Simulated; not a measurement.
# CaGaSiH: energy and pressure over a range of volumes

The task here is to estimate one member of a computed series from the others.

Program: an electronic-structure code. Level of theory: DFT PBEsol, scalar-relativistic. These are calculated values, not measurements.

### The structure to begin with

It takes space group P3m1 (No. 156, trigonal). Conventional cell: a = 4.091 Å, b = 4.091 Å, c = 4.763 Å, α = 90.00°, β = 90.00°, γ = 120.00°. Around Ca (site symmetry 3m) lie 3 H at 2.39 Å. Ga (site symmetry 3m) has 1 H at 1.75 Å and 3 Si at 2.43 Å in its first shell of neighbours. Around Si (site symmetry 3m) lie 3 Ga at 2.43 Å. H (site symmetry 3m) has 1 Ga at 1.75 Å and 3 Ca at 2.39 Å in its first shell of neighbours.

As a file:

```xyz
4
Lattice="4.0911 0.0000 0.0000 -2.0456 3.5430 0.0000 0.0000 0.0000 4.7628" Properties=species:S:1:pos:R:3 pbc="T T T"
Ca    0.0000    2.3620    0.0000
Ga    0.0000    0.0000    2.6519
Si    2.0456    1.1810    2.0656
H     0.0000    0.0000    4.4056
```

Atoms are numbered in the order of the input: Ca1, Ga2, Si3, H4.

The first run:

The input, input.yaml:

```yaml
crystal:
  lattice:
    - [4.0358095694, 0.0, 0.0]
    - [-2.0179047847, 3.495113612, 0.0]
    - [0.0, 0.0, 4.698429947]
  atoms:
    - { symbol: Ca, position: [0.3333333333, 0.6666666667, 0.0] }
    - { symbol: Ga, position: [0.0, 0.0, 0.5568] }
    - { symbol: Si, position: [0.6666666667, 0.3333333333, 0.4337] }
    - { symbol: H, position: [0.0, 0.0, 0.925] }
kpoints:
  mp_grid: { grid: [8, 8, 6] }
  band_path:
    path:
      - [0.0, 0.0, 0.0]
      - [0.5, 0.0, 0.0]
      - [0.3333333333, 0.3333333333, 0.0]
      - [0.0, 0.0, 0.0]
      - [0.0, 0.0, 0.5]
      - [0.5, 0.0, 0.5]
      - [0.3333333333, 0.3333333333, 0.5]
      - [0.0, 0.0, 0.5]
      - [0.5, 0.0, 0.5]
    npoints: 5
scf:
  occupations: { method: fermi_dirac, width: 0.02 }
hamiltonian:
  xc: pbesol
  pseudopotentials: { kind: all_electron, lapw: { basis_error: 0.001 } }
output:
  forces: true
  stress: true
  eigenvalues: true
```

Command:

```
$ dft run input.yaml --threads 1 --pin off --max-ram 4096MiB --backend cpu --events-out ev --progress --plain --runs-dir out
```

Among the steps run: Volume × 0.96, LAPW; Volume × 0.96, PAW; Volume × 0.96, crystal datasets; Volume × 0.99, LAPW; Volume × 0.99, PAW; Volume × 0.99, crystal datasets; Volume × 1.02, LAPW; Volume × 1.02, PAW; Volume × 1.02, crystal datasets; Volume × 1.06, LAPW; Volume × 1.06, PAW; Volume × 1.06, crystal datasets.

One of the session's tables, all rows but one given; the rest of the session is left out.

It belongs to the step «The equation of state». 

| method | volume (Å³/atom) | pressure (GPa) | gap on the k mesh (eV) | largest force (eV/Å) |
| --- | --- | --- | --- | --- |
| LAPW | 16.569 | 0.25 | 0.11 | 0.115 |
| LAPW | 17.086 | -1.72 | 0.14 | 0.038 |
| LAPW | 17.604 | -3.40 | 0.18 | 0.050 |
| LAPW | 18.294 | -5.26 | 0.21 | 0.110 |
| PAW | 16.569 | ? | ? | ? |
| PAW | 17.086 | -1.71 | 0.14 | 0.039 |
| PAW | 17.604 | -3.39 | 0.17 | 0.051 |
| PAW | 18.294 | -5.25 | 0.21 | 0.109 |
| crystal datasets | 16.569 | 0.25 | 0.11 | 0.115 |
| crystal datasets | 17.086 | -1.72 | 0.14 | 0.038 |
| crystal datasets | 17.604 | -3.40 | 0.18 | 0.050 |
| crystal datasets | 18.294 | -5.26 | 0.21 | 0.109 |

**Question.** Estimate the row for PAW, 16.569.

As computed: pressure (GPa): 0.27; gap on the k mesh (eV): 0.11; largest force (eV/Å): 0.116. In the column «pressure (GPa)» it is the highest.

Limits of these values: Shape and positions are held, so a fully relaxed modulus can be lower. Warnings in the runs' records: crystal datasets made.

Timing: 12 timed runs behind this (inputs of 4 atoms) took 5.2 to 48 s of wall time each (median 15 s), on one thread of Intel Xeon Platinum 8488C (Sapphire Rapids). The hosts were shared, so the times are rough. The program was a development build.
